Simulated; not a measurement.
# CuTe (Pmmn): one cell, many starting occupations (series 2)

Aim: start the open shells of CuTe (Pmmn) from different occupation matrices at one fixed cell, and see in which states the SCF ends. Cell and atoms stay fixed.

Computed with an electronic-structure code (DFT PBE+U (U_eff = 6 eV on Cu d), plane waves, PAW, unless a step's input says otherwise).

### 1 The starting structure

Symmetry: Pmmn, No. 59, orthorhombic system. The conventional cell has a = 3.100 Å, b = 4.020 Å, c = 6.860 Å, α = 90.00°, β = 90.00°, γ = 90.00°. Cu (site symmetry mm2) has 4 Te at 2.54 to 2.73 Å and 4 Cu at 2.63 Å as nearest neighbours. Te (site symmetry mm2) is surrounded by 4 Cu at 2.54 to 2.73 Å.

As a file:

```xyz
4
Lattice="3.1000 0.0000 0.0000 0.0000 4.0200 0.0000 0.0000 0.0000 6.8600" Properties=species:S:1:pos:R:3 pbc="T T T"
Cu    0.0000    2.0100    3.0801
Cu    1.5500    0.0000    3.7799
Te    0.0000    0.0000    1.5298
Te    1.5500    2.0100    5.3302
```

Magnetic order typed: ferromagnetic.

The runs: random orbitals: single harmonics, second filling; random orbitals: fully mixed, first filling; random orbitals: single harmonics, first filling; random orbitals: fully mixed, one electron more; random orbitals: drawn by pairs, first filling.

An earlier series on this cell reached its lowest free state from «from atoms, symmetry kept, no search», perhaps among other starts (it ended without moments).

### 2 Random orbitals: single harmonics, second filling

File input.yaml:

```yaml
crystal:
  lattice:
    - [3.09999976, 0.0, 0.0]
    - [0.0, 4.01999969, 0.0]
    - [0.0, 0.0, 6.85999947]
  atoms:
    - { symbol: Cu, position: [0.0, 0.5, 0.449], spin: 1.0 }
    - { symbol: Cu, position: [0.5, 0.0, 0.551], spin: 1.0 }
    - { symbol: Te, position: [0.0, 0.0, 0.223] }
    - { symbol: Te, position: [0.5, 0.5, 0.777] }
basis:
  ecutwfc: 420
  ecutrho_ratio: 4
kpoints:
  mp_grid: { grid: [6, 5, 3] }
hamiltonian:
  xc: pbe
  hubbard:
    sites:
      - { site: 0, l: d, u_eff: 6.0, starting_ns: [{ spin: up, occupation_matrix: s0up }, { spin: down, occupation_matrix: s0down }] }
      - { site: 1, l: d, u_eff: 6.0, starting_ns: [{ spin: up, occupation_matrix: s1up }, { spin: down, occupation_matrix: s1down }] }
    occupation_matrices:
      s0up:
        matrix:
          - [0.97, 0.0, 0.0, 0.0, 0.0]
          - [0.0, 0.97, 0.0, 0.0, 0.0]
          - [0.0, 0.0, 0.97, 0.0, 0.0]
          - [0.0, 0.0, 0.0, 0.97, 0.0]
          - [0.0, 0.0, 0.0, 0.0, 0.97]
      s0down:
        matrix:
          - [0.97, 0.0, 0.0, 0.0, 0.0]
          - [0.0, 0.97, 0.0, 0.0, 0.0]
          - [0.0, 0.0, 0.97, 0.0, 0.0]
          - [0.0, 0.0, 0.0, 0.97, 0.0]
          - [0.0, 0.0, 0.0, 0.0, 0.02]
      s1up:
        matrix:
          - [0.97, 0.0, 0.0, 0.0, 0.0]
          - [0.0, 0.97, 0.0, 0.0, 0.0]
          - [0.0, 0.0, 0.97, 0.0, 0.0]
          - [0.0, 0.0, 0.0, 0.97, 0.0]
          - [0.0, 0.0, 0.0, 0.0, 0.97]
      s1down:
        matrix:
          - [0.97, 0.0, 0.0, 0.0, 0.0]
          - [0.0, 0.97, 0.0, 0.0, 0.0]
          - [0.0, 0.0, 0.97, 0.0, 0.0]
          - [0.0, 0.0, 0.0, 0.02, 0.0]
          - [0.0, 0.0, 0.0, 0.0, 0.97]
    ns_hold: { iters: 5 }
scf:
  occupations: { method: gaussian, width: 0.05 }
  lower_state_search: "off"
  max_iter: 150
output:
  forces: true
  stress: true
  eigenvalues: true
  populations: true
  hubbard: { sites: [{ site: 0, l: d }, { site: 1, l: d }] }
magnetization:
  spin_polarized: true
```

The typed matrices put 0.97 on the chosen orbitals and 0.02 on the others, and are held for 5 cycles.

Command:

```sh
dft run input.yaml --threads 2 --pin off --max-ram 3072MiB --backend cpu --events-out ev --progress --plain --runs-dir out
```

Log, shortened:

```text
Warning: crystal.symmetry: narrowed to the stabiliser of the occupation matrices — unitary ops 8 → 4; lowered by the specified shells (site 0, l: d), (site 1, l: d); largest admitted image defect 8.9e-16, smallest excluded 9.5e-1 — at a splitting's scale: the group the occupation [...]
Warning: RAYON_NUM_THREADS=2 ignored (pool sized by the plan → 2); use --threads N
Cu: projections on atomic orbitals take those of the free atom [Ne] 3s2 3p6 3d10 4s1, of charge +0.00 (hamiltonian.pseudopotentials.projection_atoms); the dataset's partial waves leave at most 2.0e-6 of an orbital's norm unspanned inside its sphere
Te: projections on atomic orbitals take those of the free atom [Kr] 4d10 5s2 5p4, of charge +0.00 (hamiltonian.pseudopotentials.projection_atoms); the dataset's partial waves leave at most 7.8e-6 of an orbital's norm unspanned inside its sphere
[...]
Pseudopotentials: kind: paw
Pseudopotential: Cu, paw, valence charge 19, recommended cutoff 420 eV (normal), Cu.paw
Pseudopotential: Te, paw, valence charge 16, recommended cutoff 420 eV (normal), Te.paw
Functional definition: PBE
[...]
Crystal: 4 atoms, lattice volume = 85.489 Å³
Basis set: ecut = 420 eV, 1697 PW (Γ), exchange–correlation on 48×54×96 points (8 copies of the dense FFT grid, shifted against one another)
Bands: 44, of which v1, the nominal top of the filled ones, is band 35 counted from 1 (34 counted from 0)
Symmetry: 4 space group operations
k-points: 24 of 90 (time reversal used)
[...]
Starting moments: Σ|m| = 2 μB on 2 of 4 sites
[...]
SCF iter   1: F=—  HF=-27206.681326 eV  |F-HF|=—  |Δ(HF+E_count)|=         —  Δρ=9.61e-2 (↑9.61e-2 ↓7.81e-2)  dr2=2.00e1  dr2_m=4.43e-1  M=1.356 μB ∫|m|=1.630 μB  β_m=0.30  ethr=3.10e-3  ⟨swp⟩=7.9  Hψ=8836  notcnv=0  defer=9
[...]
WARN: the starting moments were not kept: the SCF closed with an absolute magnetisation of 2.1e-6 μB, where they sum to 2 μB in size (2 sites). That is at most 0.1 of that sum. Measured as dr2_m measures the in/out step, that magnetisation stands 3.0e-13 eV from none, at or under the [...]
WARN: hamiltonian.hubbard: on 2 of 4 specified blocks the occupation matrix of this SCF's result fails the test of the specified filling. At site 0 ↓ (sites count from 0 in the list of atoms of the cell that this SCF solves) the least filled combination of the orbitals specified full has [...]
  atom   2  Cu    -0.00000000     0.00000000    -0.19368740
  atom   3  Te    -0.00000000     0.00000000    -0.72534260
  atom   4  Te     0.00000000     0.00000000     0.72534311
[...]
--- Stress (GPa, compression-positive) ---
        4.905838       0.000000       0.000000
        0.000000       7.157780       0.000000
        0.000000       0.000000       7.342203
  P = ⅓ Tr σ = 6.4686 GPa (64.686 kbar)
--- Band table (eV; the first three rows and the last of 48) ---
[...]
Occupation matrices written to <dir>
--- Löwdin populations: 4 sites ---
  site symbol       q [e]    m [muB]
     0     Cu     18.5984    -0.0000
     1     Cu     18.5984    -0.0000
     2     Te     16.1991    -0.0000
     3     Te     16.1991     0.0000
  spilling = 0.005787 (of n_electrons = 70.000000)
--- Occupation matrices: 2 shells (run DFT+U table (all-electron-ortho-atomic); ε = 1.92e-4) ---
  Cu0 d_3D: site group C2v (mm2)
  Cu0 d_3D up     Tr n = 4.9353  λ = 0.978 0.987 0.987 0.989 0.994  [yz 1.00 B2(1.00) | 2× xz 0.50 B1(0.50) | z2 1.00 A1(1.00) | x2-y2 1.00 A1(1.00)]
  Cu0 d_3D dn     Tr n = 4.9353  λ = 0.978 0.987 0.987 0.989 0.994  [yz 1.00 B2(1.00) | 2× xz 0.50 B1(0.50) | z2 1.00 A1(1.00) | x2-y2 1.00 A1(1.00)]
  specified occupation → Cu0 d_3D up: matrix, ‖Δ‖_F = 0.0399, Tr Δ = -0.0853, displaced = 0.0427, d_λ = 0.0399; orbital distance = 0.0000
  specified occupation → Cu0 d_3D dn: matrix, ‖Δ‖_F = 0.9680, Tr Δ = -1.0353, displaced = 0.5177, d_λ = 0.9586; orbital distance = 1.4142
  Cu1 d_3D: site group C2v (mm2)
  Cu1 d_3D up     Tr n = 4.9353  λ = 0.978 0.987 0.987 0.989 0.994  [yz 1.00 B2(1.00) | 2× xz 0.50 B1(0.50) | z2 1.00 A1(1.00) | x2-y2 1.00 A1(1.00)]
  Cu1 d_3D dn     Tr n = 4.9353  λ = 0.978 0.987 0.987 0.989 0.994  [yz 1.00 B2(1.00) | 2× xz 0.50 B1(0.50) | z2 1.00 A1(1.00) | x2-y2 1.00 A1(1.00)]
  specified occupation → Cu1 d_3D up: matrix, ‖Δ‖_F = 0.0399, Tr Δ = -0.0853, displaced = 0.0427, d_λ = 0.0399; orbital distance = 0.0000
  specified occupation → Cu1 d_3D dn: matrix, ‖Δ‖_F = 0.9741, Tr Δ = -1.0353, displaced = 0.5177, d_λ = 0.9586; orbital distance = 1.4142
  Tr n, λ and their labels are of the run-group-symmetrised matrices; stabiliser: 16 of 16 elements of G0×{1,Θ} (closed), max defect 1.3e-6 at τ = 4.1e-5
```

Run time: 24 s. Hardware: 2 threads of Arm Neoverse V2, shared host; peak memory 0.46 GiB.

End state: no gap, pressure 6.5 GPa, no moment over 0.05 μB in any sphere, largest force component 0.73 eV/Å, 4 symmetry operations imposed. The program reports that the typed filling wasn't kept.

How the shells are filled (orbitals counted by the eigenvalues of the occupation matrices):

```csv
shell,channel,electrons,over 0.8,0.2 to 0.8,under 0.2
Cu 3d (atom 1),up,4.94,5,0,0
Cu 3d (atom 1),down,4.94,5,0,0
```

### 3 Random orbitals: fully mixed, first filling

Changes to input.yaml since step 2:

```diff
@@ -31,7 +31,7 @@
         matrix:
-          - [0.97, 0.0, 0.0, 0.0, 0.0]
-          - [0.0, 0.97, 0.0, 0.0, 0.0]
-          - [0.0, 0.0, 0.97, 0.0, 0.0]
-          - [0.0, 0.0, 0.0, 0.97, 0.0]
-          - [0.0, 0.0, 0.0, 0.0, 0.02]
+          - [0.59006, 0.19902, 0.40407, -0.09649, -0.06634]
+          - [0.19902, 0.86575, -0.21165, 0.05054, 0.03475]
+          - [0.40407, -0.21165, 0.54028, 0.10262, 0.07055]
+          - [-0.09649, 0.05054, 0.10262, 0.94549, -0.01685]
+          - [-0.06634, 0.03475, 0.07055, -0.01685, 0.95842]
       s1up:
@@ -45,7 +45,7 @@
         matrix:
-          - [0.97, 0.0, 0.0, 0.0, 0.0]
-          - [0.0, 0.97, 0.0, 0.0, 0.0]
-          - [0.0, 0.0, 0.97, 0.0, 0.0]
-          - [0.0, 0.0, 0.0, 0.02, 0.0]
-          - [0.0, 0.0, 0.0, 0.0, 0.97]
+          - [0.59006, 0.19902, 0.40407, -0.09649, -0.06634]
+          - [0.19902, 0.86575, -0.21165, 0.05054, 0.03475]
+          - [0.40407, -0.21165, 0.54028, 0.10262, 0.07055]
+          - [-0.09649, 0.05054, 0.10262, 0.94549, -0.01685]
+          - [-0.06634, 0.03475, 0.07055, -0.01685, 0.95842]
     ns_hold: { iters: 5 }
```

The typed matrices put 0.97 on the chosen orbitals and 0.02 on the others, and are held for 5 cycles.

Command:

```sh
dft run input.yaml --threads 2 --pin off --max-ram 3072MiB --backend cpu --events-out ev --progress --plain --runs-dir out
```

Log, shortened:

```text
Warning: crystal.symmetry: narrowed to the stabiliser of the occupation matrices — unitary ops 8 → 2; lowered by the specified shells (site 0, l: d), (site 1, l: d); largest admitted image defect 4.4e-16, smallest excluded 4.2e-1 — at a splitting's scale: the group the occupation [...]
Warning: RAYON_NUM_THREADS=2 ignored (pool sized by the plan → 2); use --threads N
Cu: projections on atomic orbitals take those of the free atom [Ne] 3s2 3p6 3d10 4s1, of charge +0.00 (hamiltonian.pseudopotentials.projection_atoms); the dataset's partial waves leave at most 2.0e-6 of an orbital's norm unspanned inside its sphere
Te: projections on atomic orbitals take those of the free atom [Kr] 4d10 5s2 5p4, of charge +0.00 (hamiltonian.pseudopotentials.projection_atoms); the dataset's partial waves leave at most 7.8e-6 of an orbital's norm unspanned inside its sphere
[...]
[... 4 set-up lines as earlier in the session ...]
[...]
Crystal: 4 atoms, lattice volume = 85.489 Å³
Basis set: ecut = 420 eV, 1697 PW (Γ), exchange–correlation on 48×54×96 points (8 copies of the dense FFT grid, shifted against one another)
[...]
WARN: the starting moments were not kept: the SCF closed with an absolute magnetisation of 4.1e-6 μB, where they sum to 2 μB in size (2 sites). That is at most 0.1 of that sum. Measured as dr2_m measures the in/out step, that magnetisation stands 1.6e-12 eV from none, at or under the [...]
WARN: hamiltonian.hubbard: on 2 of 4 specified blocks the occupation matrix of this SCF's result fails the test of the specified filling. At site 0 ↓ (sites count from 0 in the list of atoms of the cell that this SCF solves) the least filled combination of the orbitals specified full has [...]
     3     Te     16.1991     0.0000
  spilling = 0.005787 (of n_electrons = 70.000000)
--- Occupation matrices: 2 shells (run DFT+U table (all-electron-ortho-atomic); ε = 1.16e-4) ---
  Cu0 d_3D: site group C2v (mm2)
  Cu0 d_3D up     Tr n = 4.9353  λ = 0.978 0.987 0.987 0.989 0.994  [yz 1.00 B2(1.00) | xz 1.00 B1(1.00) | xy 1.00 A2(1.00) | z2 1.00 A1(1.00) | x2-y2 1.00 A1(1.00)]
  Cu0 d_3D dn     Tr n = 4.9353  λ = 0.978 0.987 0.987 0.989 0.994  [yz 1.00 B2(1.00) | xz 1.00 B1(1.00) | xy 1.00 A2(1.00) | z2 1.00 A1(1.00) | x2-y2 1.00 A1(1.00)]
  specified occupation → Cu0 d_3D up: matrix, ‖Δ‖_F = 0.0399, Tr Δ = -0.0853, displaced = 0.0427, d_λ = 0.0399; orbital distance = 0.0000
  specified occupation → Cu0 d_3D dn: matrix, ‖Δ‖_F = 0.9647, Tr Δ = -1.0353, displaced = 0.5177, d_λ = 0.9586; orbital distance = 1.0466
  Cu1 d_3D: site group C2v (mm2)
  Cu1 d_3D up     Tr n = 4.9353  λ = 0.978 0.987 0.987 0.989 0.994  [yz 1.00 B2(1.00) | xz 1.00 B1(1.00) | xy 1.00 A2(1.00) | z2 1.00 A1(1.00) | x2-y2 1.00 A1(1.00)]
  Cu1 d_3D dn     Tr n = 4.9353  λ = 0.978 0.987 0.987 0.989 0.994  [yz 1.00 B2(1.00) | xz 1.00 B1(1.00) | xy 1.00 A2(1.00) | z2 1.00 A1(1.00) | x2-y2 1.00 A1(1.00)]
  specified occupation → Cu1 d_3D up: matrix, ‖Δ‖_F = 0.0399, Tr Δ = -0.0853, displaced = 0.0427, d_λ = 0.0399; orbital distance = 0.0000
  specified occupation → Cu1 d_3D dn: matrix, ‖Δ‖_F = 0.9647, Tr Δ = -1.0353, displaced = 0.5177, d_λ = 0.9586; orbital distance = 1.0466
  Tr n, λ and their labels are of the run-group-symmetrised matrices; stabiliser: 16 of 16 elements of G0×{1,Θ} (closed), max defect 8.2e-8 at τ = 2.5e-5
```

It took 24 s on 2 threads of Arm Neoverse V2, shared host; peak memory 0.62 GiB.

End state: no gap, pressure 6.5 GPa, no moment over 0.05 μB in any sphere, largest force component 0.73 eV/Å, 2 symmetry operations imposed. The program reports that the typed filling wasn't kept.

The shells' filling, with natural orbitals sorted by occupation:

```csv
shell,channel,electrons,over 0.8,0.2 to 0.8,under 0.2
Cu 3d (atom 1),up,4.94,5,0,0
Cu 3d (atom 1),down,4.94,5,0,0
```

### 4 Random orbitals: single harmonics, first filling

Changes to input.yaml since step 3:

```diff
@@ -31,7 +31,7 @@
         matrix:
-          - [0.59006, 0.19902, 0.40407, -0.09649, -0.06634]
-          - [0.19902, 0.86575, -0.21165, 0.05054, 0.03475]
-          - [0.40407, -0.21165, 0.54028, 0.10262, 0.07055]
-          - [-0.09649, 0.05054, 0.10262, 0.94549, -0.01685]
-          - [-0.06634, 0.03475, 0.07055, -0.01685, 0.95842]
+          - [0.97, 0.0, 0.0, 0.0, 0.0]
+          - [0.0, 0.97, 0.0, 0.0, 0.0]
+          - [0.0, 0.0, 0.97, 0.0, 0.0]
+          - [0.0, 0.0, 0.0, 0.02, 0.0]
+          - [0.0, 0.0, 0.0, 0.0, 0.97]
       s1up:
@@ -45,7 +45,7 @@
         matrix:
-          - [0.59006, 0.19902, 0.40407, -0.09649, -0.06634]
-          - [0.19902, 0.86575, -0.21165, 0.05054, 0.03475]
-          - [0.40407, -0.21165, 0.54028, 0.10262, 0.07055]
-          - [-0.09649, 0.05054, 0.10262, 0.94549, -0.01685]
-          - [-0.06634, 0.03475, 0.07055, -0.01685, 0.95842]
+          - [0.02, 0.0, 0.0, 0.0, 0.0]
+          - [0.0, 0.97, 0.0, 0.0, 0.0]
+          - [0.0, 0.0, 0.97, 0.0, 0.0]
+          - [0.0, 0.0, 0.0, 0.97, 0.0]
+          - [0.0, 0.0, 0.0, 0.0, 0.97]
     ns_hold: { iters: 5 }
```

The typed matrices put 0.97 on the chosen orbitals and 0.02 on the others, and are held for 5 cycles.

Command:

```sh
dft run input.yaml --threads 2 --pin off --max-ram 3072MiB --backend cpu --events-out ev --progress --plain --runs-dir out
```

Log, shortened:

```text
Warning: crystal.symmetry: narrowed to the stabiliser of the occupation matrices — unitary ops 8 → 4; lowered by the specified shells (site 0, l: d), (site 1, l: d); largest admitted image defect 8.9e-16, smallest excluded 9.5e-1 — at a splitting's scale: the group the occupation [...]
Warning: RAYON_NUM_THREADS=2 ignored (pool sized by the plan → 2); use --threads N
Cu: projections on atomic orbitals take those of the free atom [Ne] 3s2 3p6 3d10 4s1, of charge +0.00 (hamiltonian.pseudopotentials.projection_atoms); the dataset's partial waves leave at most 2.0e-6 of an orbital's norm unspanned inside its sphere
Te: projections on atomic orbitals take those of the free atom [Kr] 4d10 5s2 5p4, of charge +0.00 (hamiltonian.pseudopotentials.projection_atoms); the dataset's partial waves leave at most 7.8e-6 of an orbital's norm unspanned inside its sphere
[...]
[... 4 set-up lines as earlier in the session ...]
[...]
Crystal: 4 atoms, lattice volume = 85.489 Å³
Basis set: ecut = 420 eV, 1697 PW (Γ), exchange–correlation on 48×54×96 points (8 copies of the dense FFT grid, shifted against one another)
[...]
WARN: the starting moments were not kept: the SCF closed with an absolute magnetisation of 2.6e-6 μB, where they sum to 2 μB in size (2 sites). That is at most 0.1 of that sum. Measured as dr2_m measures the in/out step, that magnetisation stands 6.6e-13 eV from none, at or under the [...]
WARN: hamiltonian.hubbard: on 2 of 4 specified blocks the occupation matrix of this SCF's result fails the test of the specified filling. At site 0 ↓ (sites count from 0 in the list of atoms of the cell that this SCF solves) the least filled combination of the orbitals specified full has [...]
     2     Te     16.1991     0.0000
     3     Te     16.1991    -0.0000
  spilling = 0.005787 (of n_electrons = 70.000000)
--- Occupation matrices: 2 shells (run DFT+U table (all-electron-ortho-atomic); ε = 2.59e-4) ---
  Cu0 d_3D: site group C2v (mm2)
  Cu0 d_3D up     Tr n = 4.9353  λ = 0.978 0.987 0.987 0.989 0.994  [yz 1.00 B2(1.00) | 2× xz 0.50 B1(0.50) | z2 1.00 A1(1.00) | x2-y2 1.00 A1(1.00)]
  Cu0 d_3D dn     Tr n = 4.9353  λ = 0.978 0.987 0.987 0.989 0.994  [yz 1.00 B2(1.00) | 2× xz 0.50 B1(0.50) | z2 1.00 A1(1.00) | x2-y2 1.00 A1(1.00)]
  specified occupation → Cu0 d_3D up: matrix, ‖Δ‖_F = 0.0399, Tr Δ = -0.0853, displaced = 0.0427, d_λ = 0.0399; orbital distance = 0.0000
  specified occupation → Cu0 d_3D dn: matrix, ‖Δ‖_F = 0.9741, Tr Δ = -1.0353, displaced = 0.5177, d_λ = 0.9586; orbital distance = 1.4142
  Cu1 d_3D: site group C2v (mm2)
  Cu1 d_3D up     Tr n = 4.9353  λ = 0.978 0.987 0.987 0.989 0.994  [yz 1.00 B2(1.00) | 2× xz 0.50 B1(0.50) | z2 1.00 A1(1.00) | x2-y2 1.00 A1(1.00)]
  Cu1 d_3D dn     Tr n = 4.9353  λ = 0.978 0.987 0.987 0.989 0.994  [yz 1.00 B2(1.00) | 2× xz 0.50 B1(0.50) | z2 1.00 A1(1.00) | x2-y2 1.00 A1(1.00)]
  specified occupation → Cu1 d_3D up: matrix, ‖Δ‖_F = 0.0399, Tr Δ = -0.0853, displaced = 0.0427, d_λ = 0.0399; orbital distance = 0.0000
  specified occupation → Cu1 d_3D dn: matrix, ‖Δ‖_F = 0.9701, Tr Δ = -1.0353, displaced = 0.5177, d_λ = 0.9586; orbital distance = 1.4142
  Tr n, λ and their labels are of the run-group-symmetrised matrices; stabiliser: 16 of 16 elements of G0×{1,Θ} (closed), max defect 2.3e-7 at τ = 5.5e-5
```

It took 22 s on 2 threads of Arm Neoverse V2, shared host; peak memory 0.46 GiB.

End state: no gap, pressure 6.5 GPa, no moment over 0.05 μB in any sphere, largest force component 0.73 eV/Å, 4 symmetry operations imposed. The program reports that the typed filling wasn't kept.

How the shells are filled (orbitals counted by the eigenvalues of the occupation matrices):

```csv
shell,channel,electrons,over 0.8,0.2 to 0.8,under 0.2
Cu 3d (atom 1),up,4.94,5,0,0
Cu 3d (atom 1),down,4.94,5,0,0
```

[end of part 1 of 2]
